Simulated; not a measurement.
# PbI2 (P6_3mc): equation of state

How stiff is PbI2 in PBE, and what volume does it want? The cell is scaled to several volumes.

All numbers are computed with an electronic-structure code; they aren't measurements. Logs are shortened: lines on timing, memory, paths and dates and some standing lists are left out, and cuts for length are marked.

## 1. The crystal as given

It takes space group P6_3mc (No. 186, hexagonal). The conventional cell has a = 4.557 Å, b = 4.557 Å, c = 13.958 Å, α = 90.00°, β = 90.00°, γ = 120.00°. Around Pb (site symmetry 3m) lie 6 I at 3.22 Å. I (site symmetry 3m) has 3 Pb at 3.22 Å as nearest neighbours. I (site symmetry 3m) has 3 Pb at 3.22 Å as nearest neighbours.

## 2. Single point, PBE, 39.33 Å³/atom (volume scaled by 0.94)

input.yaml

```yaml
crystal:
  lattice:
    - [4.4639738974, 0.0, 0.0]
    - [-2.2319869487, 3.8659147969, 0.0]
    - [0.0, 0.0, 13.6730629055]
  atoms:
    - { symbol: Pb, position: [0.6666666667, 0.3333333333, 0.5] }
    - { symbol: Pb, position: [0.3333333333, 0.6666666667, 0.0] }
    - { symbol: I, position: [0.0, 0.0, 0.133] }
    - { symbol: I, position: [0.0, 0.0, 0.633] }
    - { symbol: I, position: [0.6666666667, 0.3333333333, 0.867] }
    - { symbol: I, position: [0.3333333333, 0.6666666667, 0.367] }
hamiltonian:
  xc: pbe
  pseudopotentials: { kind: paw }
kpoints:
  mp_grid: { grid: [7, 7, 2] }
scf:
  occupations: { method: fermi_dirac, width: 0.05 }
output:
  forces: true
  stress: true
  eigenvalues: true
```

Potentials or basis: built-in PAW.

Started as:

```console
$ dft run input.yaml --threads 2 --pin off --max-ram 5120MiB --backend cpu --events-out ev --progress --plain --runs-dir out
```

What it wrote:

```text
Warning: RAYON_NUM_THREADS=2 ignored (pool sized by the plan → 2); use --threads N
Engine: dft, aarch64-unknown-linux-gnu
Pseudopotentials: kind: paw
Pseudopotential: Pb, paw, valence charge 14, recommended cutoff 420 eV (normal), Pb.paw
Pseudopotential: I, paw, valence charge 17, recommended cutoff 420 eV (normal), I.paw
Functional definition: PBE
  parameter kappa = 0.804
  parameter beta = 0.06672455060314922
  exchange = pbe_x(kappa = kappa, mu = beta*pi^2/3)
  correlation = pbe_c(beta = beta)
Crystal: 6 atoms, lattice volume = 235.961 Å³
Basis set: ecut = 420 eV, 4611 PW (Γ), exchange–correlation on 60×60×192 points (8 copies of the dense FFT grid, shifted against one another)
Bands: 58, of which v1, the nominal top of the filled ones, is band 48 counted from 1 (47 counted from 0)
Symmetry: 12 space group operations
Space group: P63mc (ITA 186), of the structure as read, at distance tolerance 6.2e-5 Å
k-points: 16 of 98
Non-local potential: Pb, projectors of the file, l = 0: 2, l = 1: 2, l = 2: 2, l = 3: 2
Non-local potential: I, projectors of the file, l = 0: 2, l = 1: 2, l = 2: 2, l = 3: 2
PAW form: soft (Blöchl's): semilocal exchange-correlation on the pseudo side does not see the compensation charge
PAW one-centre angular grid: Pb, 590 points (default); XC on 64 Gauss nodes
PAW one-centre angular grid: I, 590 points (default); XC on 64 Gauss nodes
Initial density: superposition of atomic densities (neutral atoms: chi_scale 0, normalization atom), corrected by the library's trained network
Initial wavefunctions: pseudopotential atomic-orbital guess
Functional: x = pbe(κ = 0.804, μ = 0.2195149727645171), c = pbe(β = 0.06672455060314922)
SCF iter   1: F=—  HF=-53868.109793 eV  |F-HF|=—  |Δ(HF+E_count)|=         —  Δρ=6.96e-4  dr2=1.14e-3  ethr=1.77e-3  ⟨swp⟩=10.5  Hψ=4401  notcnv=0
preconditioner: auto → Resta (q_TF=auto, 2.349 Å⁻¹)  ε∞=2.8  [insulator: Δε(μ)=2.143 eV  Ē_g=13.573 eV  σ=0.050 eV  W_gap=1.00  n_scr=52 (ndim 8)  ℏωp=18.1 eV  f_vac=0.099  D(μ)=0.00/eV (n_scr^D=0)  ε∞_Penn≈2.8]
SCF iter   2: F=—  HF=-53868.108551 eV  |F-HF|=—  |Δ(HF+E_count)|=   1.24e-3  Δρ=4.44e-4  dr2=4.47e-4  ethr=1.19e-6  ⟨swp⟩=3.0  Hψ=2128  notcnv=0  defer=14
SCF iter   3: F=—  HF=-53868.108683 eV  |F-HF|=—  |Δ(HF+E_count)|=   1.32e-4  Δρ=2.27e-4  dr2=7.65e-5  ethr=4.66e-7  ⟨swp⟩=3.0  Hψ=1530  notcnv=0  defer=2
automatic band count: iteration 3 solves 56 bands in place of 58: the levels show a gap, and the empty bands left out lie too high to hold charge; the band table lists the bands solved (type scf.n_extra_bands for more)
SCF iter   4: F=—  HF=-53868.108975 eV  |F-HF|=—  |Δ(HF+E_count)|=   2.91e-4  Δρ=5.24e-5  dr2=5.88e-6  ethr=7.97e-8  ⟨swp⟩=3.0  Hψ=1640  notcnv=0  defer=2
SCF iter   5: F=—  HF=-53868.108985 eV  |F-HF|=—  |Δ(HF+E_count)|=   1.06e-5  Δρ=2.34e-5  dr2=1.58e-6  ethr=6.12e-9  ⟨swp⟩=2.0  Hψ=1160  notcnv=0  defer=2
SCF iter   6: F=-53868.108986 eV  HF=-53868.108986 eV  |F-HF|=4.98e-8  |Δ(HF+E_count)|=   7.65e-7  Δρ=5.36e-6  dr2=5.95e-8  ethr=1.04e-10  ⟨swp⟩=9.0  Hψ=4547  notcnv=0
SCF 1 converged in 6 iterations: F = -53868.108986 eV  dr2 = 5.95e-8
SCF converged after 6 iterations
Free energy (F): -53868.108986 eV
Harris-Foulkes:  -53868.108986 eV  (|F-HF|=4.98e-8)
Internal energy: -53868.108986 eV  (E = F + TS)
E sigma→0 (E₀):  -53868.108986 eV
Fermi energy:    7.122344 eV
--- Per-component energies (eV) ---
  E_band       = -1678.091260
  E_kinetic    = 1332.627343
  E_local      = -10680.599012  (includes V_loc(G=0)·N_el)
  E_nonlocal   = 336.297991
  E_hartree    = 5220.104581
  E_xc         = -956.420346
  E_vxc        = -782.097964  (∫ρ·V_xc dr)
  E_paw        = -40069.724480  (= ΣΔE_a)
  E_vpaw       = -2324.511883  (= ΣTr[D̂ρ^β])
  E_aug_tail   = -0.000046  (compensation charges beyond the density's cutoff)
  E_ewald      = -9050.395017
  E_smearing   = -0.000000  (= −TS)
  E_closure    = 0.000000  (closes the sum)
  Σ components = -53868.108986   (vs F -53868.108986, Δ=0.00e0)
--- Forces (eV/Å), atoms counted from 1 ---
  atom   1  Pb    -0.00000000    -0.00000000    -0.00049000
  atom   2  Pb     0.00000000     0.00000000    -0.00049000
  atom   3  I     -0.00000000    -0.00000000     0.46998724
  atom   4  I      0.00000000     0.00000000     0.46998724
  atom   5  I     -0.00000000     0.00000000    -0.46950341
  atom   6  I     -0.00000000    -0.00000000    -0.46950341
  max |Σ_I F_I| component: 1.23e-5 eV/Å
--- Stress (GPa, compression-positive) ---
        3.856429       0.000000      -0.000000
       -0.000000       3.856429       0.000000
       -0.000000       0.000000       4.003366
  P = ⅓ Tr σ = 3.9054 GPa (39.054 kbar)
--- Band table (eV; the first three rows and the last of 16) ---
  k-point 0: bands = ["-38.1114", "-38.1114", "-38.1114", "-38.1114", "-38.1104", "-38.1104", "-38.1078", "-38.1078", "-38.1078", "-38.1078", "-38.1056", "-38.1056", "-38.1056", "-38.1056", "-38.1047", "-38.1046", "-38.1017", "-38.1017", "-38.1017", "-38.1017", "-10.1804", "-10.1804", "-10.1804", "-10.1804", "-10.1578", "-10.1577", "-10.1477", "-10.1477", "-10.1477", "-10.1477", "-6.6099", "-6.4122", "-6.0069", "-5.7260", "-1.0186", "-0.7511", "3.7853", "4.6357", "4.6357", "4.7216", "4.8127", "4.8127", "4.8978", "4.8978", "5.1047", "5.1047", "5.1348", "6.0475", "8.1910", "8.3758", "9.1827", "9.1827", "9.2945", "9.2945", "12.2071", "12.4465"]
  k-point 1: bands = ["-38.1114", "-38.1114", "-38.1114", "-38.1114", "-38.1104", "-38.1104", "-38.1078", "-38.1078", "-38.1078", "-38.1078", "-38.1056", "-38.1056", "-38.1056", "-38.1056", "-38.1047", "-38.1047", "-38.1017", "-38.1017", "-38.1017", "-38.1017", "-10.1804", "-10.1804", "-10.1804", "-10.1804", "-10.1577", "-10.1577", "-10.1477", "-10.1477", "-10.1477", "-10.1477", "-6.5308", "-6.5308", "-5.8475", "-5.8475", "-0.8875", "-0.8875", "4.1266", "4.1266", "4.6948", "4.6948", "4.6948", "4.6948", "5.0305", "5.0305", "5.0305", "5.0305", "5.7159", "5.7159", "8.2836", "8.2836", "9.2385", "9.2385", "9.2385", "9.2385", "12.5228", "12.5228"]
  k-point 2: bands = ["-38.1114", "-38.1114", "-38.1114", "-38.1114", "-38.1103", "-38.1103", "-38.1078", "-38.1078", "-38.1077", "-38.1077", "-38.1056", "-38.1056", "-38.1056", "-38.1056", "-38.1046", "-38.1046", "-38.1017", "-38.1017", "-38.1017", "-38.1016", "-10.1913", "-10.1912", "-10.1774", "-10.1774", "-10.1550", "-10.1549", "-10.1494", "-10.1494", "-10.1462", "-10.1462", "-6.5037", "-6.3135", "-5.9338", "-5.6730", "-1.0719", "-0.8949", "3.6146", "3.8961", "4.0567", "4.3497", "4.4764", "4.5474", "4.5557", "4.8952", "5.1640", "5.2523", "5.6463", "5.8593", "8.6482", "8.8436", "9.2570", "9.3852", "9.5291", "9.5314", "12.1376", "12.5240"]
  k-point 15: bands = ["-38.1115", "-38.1115", "-38.1114", "-38.1114", "-38.1102", "-38.1102", "-38.1077", "-38.1077", "-38.1076", "-38.1076", "-38.1057", "-38.1057", "-38.1056", "-38.1056", "-38.1045", "-38.1045", "-38.1016", "-38.1016", "-38.1015", "-38.1015", "-10.2191", "-10.2191", "-10.1964", "-10.1964", "-10.1476", "-10.1476", "-10.1435", "-10.1435", "-10.1369", "-10.1369", "-5.7170", "-5.7170", "-5.5780", "-5.5780", "-1.6707", "-1.6707", "2.7051", "2.7051", "2.9726", "2.9726", "3.3182", "3.3182", "4.4018", "4.4018", "4.8310", "4.8310", "5.6062", "5.6062", "9.5903", "9.5903", "9.9923", "9.9923", "10.4278", "10.4278", "12.6498", "12.6498"]
```

It took 9.5 s on 2 threads of Arm Neoverse V1, shared host; peak memory 0.52 GiB.

What came out:

| Quantity | Value |
| --- | --- |
| Free energy | -53868.1090 eV |
| Pressure | 3.9 GPa |
| Largest force | 0.470 eV/Å |
| Band gap on the k mesh | 2.14 eV, direct |

Caveat: odd divisions of the mesh miss points on the zone boundary, where band edges often lie, so the gap on the mesh can be too wide; spin-orbit coupling is left out, which as a rule narrows the gap of such compounds by several tenths of an eV; this functional lacks dispersion, which binds the layers, so the pressure and a relaxed spacing across them are unreliable.

## 3. Single point, PBE, 40.16 Å³/atom (volume scaled by 0.96)

input.yaml: that of step 2 with these lines changed.

```diff
@@ -2,5 +2,5 @@
   lattice:
-    - [4.4639738974, 0.0, 0.0]
-    - [-2.2319869487, 3.8659147969, 0.0]
-    - [0.0, 0.0, 13.6730629055]
+    - [4.4954113691, 0.0, 0.0]
+    - [-2.2477056845, 3.893140446, 0.0]
+    - [0.0, 0.0, 13.7693552534]
   atoms:
@@ -23 +23,5 @@
   eigenvalues: true
+  write_density: true
+  write_potential: true
+  elf: true
+  volumetric_format: npy
```

Potentials or basis: built-in PAW.

Started as:

```console
$ dft run input.yaml --threads 2 --pin off --max-ram 5120MiB --backend cpu --events-out ev --progress --plain --runs-dir out
```

It took 14 s on 2 threads of Arm Neoverse V1, shared host; peak memory 0.55 GiB.

It converged, with:

```
Free energy            : -53868.2184 eV
Pressure               : 3.1 GPa
Largest force          : 0.348 eV/Å
Band gap on the k mesh : 2.17 eV, direct
```

Caveat: odd divisions of the mesh miss points on the zone boundary, where band edges often lie, so the gap on the mesh can be too wide; spin-orbit coupling is left out, which as a rule narrows the gap of such compounds by several tenths of an eV; this functional lacks dispersion, which binds the layers, so the pressure and a relaxed spacing across them are unreliable.

## 4. Single point, PBE, 41.00 Å³/atom (volume scaled by 0.98)

input.yaml: that of step 3 with these lines changed.

```diff
@@ -2,5 +2,5 @@
   lattice:
-    - [4.4954113691, 0.0, 0.0]
-    - [-2.2477056845, 3.893140446, 0.0]
-    - [0.0, 0.0, 13.7693552534]
+    - [4.5264151858, 0.0, 0.0]
+    - [-2.2632075929, 3.919990539, 0.0]
+    - [0.0, 0.0, 13.864319325]
   atoms:
@@ -23,5 +23 @@
   eigenvalues: true
-  write_density: true
-  write_potential: true
-  elf: true
-  volumetric_format: npy
```

Started as:

```console
$ dft run input.yaml --threads 2 --pin off --max-ram 5120MiB --backend cpu --events-out ev --progress --plain --runs-dir out
```

Wall time 9.6 s (2 threads of Arm Neoverse V1, shared host); peak memory 0.54 GiB.

The run converged. Its results:

| Item | Value |
| --- | --- |
| Free energy | -53868.3038 eV |
| Pressure | 2.4 GPa |
| Largest force | 0.236 eV/Å |
| Band gap on the k mesh | 2.19 eV, direct |

Caveat: odd divisions of the mesh miss points on the zone boundary, where band edges often lie, so the gap on the mesh can be too wide; spin-orbit coupling is left out, which as a rule narrows the gap of such compounds by several tenths of an eV; this functional lacks dispersion, which binds the layers, so the pressure and a relaxed spacing across them are unreliable.

## 5. Single point, PBE, 41.84 Å³/atom

input.yaml: that of step 4 with these lines changed.

```diff
@@ -2,5 +2,5 @@
   lattice:
-    - [4.5264151858, 0.0, 0.0]
-    - [-2.2632075929, 3.919990539, 0.0]
-    - [0.0, 0.0, 13.864319325]
+    - [4.557, 0.0, 0.0]
+    - [-2.2785, 3.946477765, 0.0]
+    - [0.0, 0.0, 13.958]
   atoms:
```

Started as:

```console
$ dft run input.yaml --threads 2 --pin off --max-ram 5120MiB --backend cpu --events-out ev --progress --plain --runs-dir out
```

Wall time 10 s (2 threads of Arm Neoverse V1, shared host); peak memory 0.55 GiB.

It converged, with:

```yaml
Free_energy: -53868.3676 eV
Pressure: 1.7 GPa
Largest_force: 0.132 eV/Å
Band_gap_on_the_k_mesh: 2.21 eV, direct
```

Caveat: odd divisions of the mesh miss points on the zone boundary, where band edges often lie, so the gap on the mesh can be too wide; spin-orbit coupling is left out, which as a rule narrows the gap of such compounds by several tenths of an eV; this functional lacks dispersion, which binds the layers, so the pressure and a relaxed spacing across them are unreliable.

## 6. Single point, PBE, 42.67 Å³/atom (volume scaled by 1.02)

input.yaml: that of step 5 with these lines changed.

```diff
@@ -2,5 +2,5 @@
   lattice:
-    - [4.557, 0.0, 0.0]
-    - [-2.2785, 3.946477765, 0.0]
-    - [0.0, 0.0, 13.958]
+    - [4.5871796875, 0.0, 0.0]
+    - [-2.2935898437, 3.972614141, 0.0]
+    - [0.0, 0.0, 14.05043978]
   atoms:
```

Potentials or basis: built-in PAW.

Started as:

```console
$ dft run input.yaml --threads 2 --pin off --max-ram 5120MiB --backend cpu --events-out ev --progress --plain --runs-dir out
```

It took 10 s on 2 threads of Arm Neoverse V1, shared host; peak memory 0.55 GiB.

Results (log left out):

```yaml
Free_energy: -53868.4120 eV
Pressure: 1.1 GPa
Largest_force: 0.035 eV/Å
Band_gap_on_the_k_mesh: 2.23 eV, direct
```

Caveat: odd divisions of the mesh miss points on the zone boundary, where band edges often lie, so the gap on the mesh can be too wide; spin-orbit coupling is left out, which as a rule narrows the gap of such compounds by several tenths of an eV; this functional lacks dispersion, which binds the layers, so the pressure and a relaxed spacing across them are unreliable.

## 7. Single point, PBE, 43.51 Å³/atom (volume scaled by 1.04)

input.yaml: that of step 6 with these lines changed.

```diff
@@ -2,5 +2,5 @@
   lattice:
-    - [4.5871796875, 0.0, 0.0]
-    - [-2.2935898437, 3.972614141, 0.0]
-    - [0.0, 0.0, 14.05043978]
+    - [4.6169674032, 0.0, 0.0]
+    - [-2.3084837016, 3.9984110596, 0.0]
+    - [0.0, 0.0, 14.1416789585]
   atoms:
```

Started as:

```console
$ dft run input.yaml --threads 2 --pin off --max-ram 5120MiB --backend cpu --events-out ev --progress --plain --runs-dir out
```

It took 10 s on 2 threads of Arm Neoverse V1, shared host; peak memory 0.55 GiB.

Results (log left out):

* Free energy: -53868.4389 eV
* Pressure: 0.6 GPa
* Largest force: 0.055 eV/Å
* Band gap on the k mesh: 2.24 eV, direct

Caveat: odd divisions of the mesh miss points on the zone boundary, where band edges often lie, so the gap on the mesh can be too wide; spin-orbit coupling is left out, which as a rule narrows the gap of such compounds by several tenths of an eV; this functional lacks dispersion, which binds the layers, so the pressure and a relaxed spacing across them are unreliable.

## 8. Single point, PBE, 44.35 Å³/atom (volume scaled by 1.06)

input.yaml: that of step 7 with these lines changed.

```diff
@@ -2,5 +2,5 @@
   lattice:
-    - [4.6169674032, 0.0, 0.0]
-    - [-2.3084837016, 3.9984110596, 0.0]
-    - [0.0, 0.0, 14.1416789585]
+    - [4.6463756318, 0.0, 0.0]
+    - [-2.3231878159, 4.0238793326, 0.0]
+    - [0.0, 0.0, 14.2317557754]
   atoms:
```

Started as:

```console
$ dft run input.yaml --threads 2 --pin off --max-ram 5120MiB --backend cpu --events-out ev --progress --plain --runs-dir out
```

It took 10 s on 2 threads of Arm Neoverse V1, shared host; peak memory 0.56 GiB.

It converged, with:

```
Free energy            : -53868.4501 eV
Pressure               : 0.1 GPa
Largest force          : 0.138 eV/Å
Band gap on the k mesh : 2.25 eV, direct
```

Caveat: odd divisions of the mesh miss points on the zone boundary, where band edges often lie, so the gap on the mesh can be too wide; spin-orbit coupling is left out, which as a rule narrows the gap of such compounds by several tenths of an eV; this functional lacks dispersion, which binds the layers, so the pressure and a relaxed spacing across them are unreliable.

## 9. Equation of state, PBE

Potentials or basis: built-in PAW.

No new run: the results of the series are fitted here.

What came out:

* Equilibrium volume: 44.58 Å³/atom (rough: see the caveat)
* Bulk modulus at fixed shape and positions: 23 GPa (rough)

Energy against volume, from the lowest point:
| volume (Å³/atom) | energy (meV/atom) |
| --- | --- |
| 39.327 | 56.85 |
| 40.164 | 38.61 |
| 41.000 | 24.38 |
| 41.837 | 13.74 |
| 42.674 | 6.35 |
| 43.510 | 1.87 |
| 44.347 | 0.00 |

Caveat: the minimum lies near or beyond the end of the volumes run; the cell was scaled at fixed shape and fractional positions, which overstates the stiffness of a crystal with free parameters, most of all of layers and chains; this functional lacks dispersion, which binds the layers, so the pressure and a relaxed spacing across them are unreliable. The run has no spin-orbit coupling, so splittings on I, Pb are missing.
